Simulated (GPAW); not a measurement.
Runs of GPAW 26.7.0 on NbCo3. Symmetry: Pm-3m, No. 221, cubic system. The conventional cell has a = 3.614 Å, b = 3.614 Å, c = 3.614 Å, α = 90.00°, β = 90.00°, γ = 90.00°. Nb (site symmetry m-3m) is surrounded by 12 Co at 2.56 Å. Co (site symmetry 4/mmm) is surrounded by 4 Nb at 2.56 Å and 8 Co at 2.56 Å. The cell comes from a database or a generator and needn't be the stable form of this composition.

```csv
task,level,potentials or basis,U,k mesh,band path,band points,pressure (GPa),moment (μB)
band structure,PBEsol+U,"PAW data sets generated in the run's folder for this functional, pw",Co d U = 8 eV,7 × 7 × 7,"GXMGRX,MR",100,43.9,6.19
band structure,PBEsol+U,"PAW data sets generated in the run's folder for this functional, pw",Co d U = 1 eV,7 × 7 × 7,"GXMGRX,MR",100,-3.7,1.77
band structure,PBEsol+U,"PAW data sets generated in the run's folder for this functional, pw",Co d U = 2 eV,7 × 7 × 7,"GXMGRX,MR",100,(b),1.80
band structure,PBEsol+U,"PAW data sets generated in the run's folder for this functional, pw",Co d U = 3 eV,7 × 7 × 7,"GXMGRX,MR",100,(a),1.80
band structure,PBEsol+U,"PAW data sets generated in the run's folder for this functional, pw",Co d U = 6 eV,7 × 7 × 7,"GXMGRX,MR",100,38.5,6.13
band structure,PBEsol+U,"PAW data sets generated in the run's folder for this functional, pw",Co d U = 4 eV,7 × 7 × 7,"GXMGRX,MR",100,2.7,2.00
```

Alike in all rows: spin collinear, ferromagnetic start; cell as given; cutoff (eV) 600; smearing fermi-dirac 0.05 eV.

Estimate the missing entries.

(a) -1.3; (b) -3.2.

Caveats: the U is typed as a test and isn't derived for this compound; the pressure on the cell as given is tens of GPa (some runs).

Not every run made on this cell is shown here.

Run times: 6 timed runs behind this (PBEsol+U band structure; inputs of 4 atoms) took 4.7 to 8.7 min of wall time each (median 5.1 min), on one thread of Arm Neoverse V1. The hosts were shared, so the times are rough.
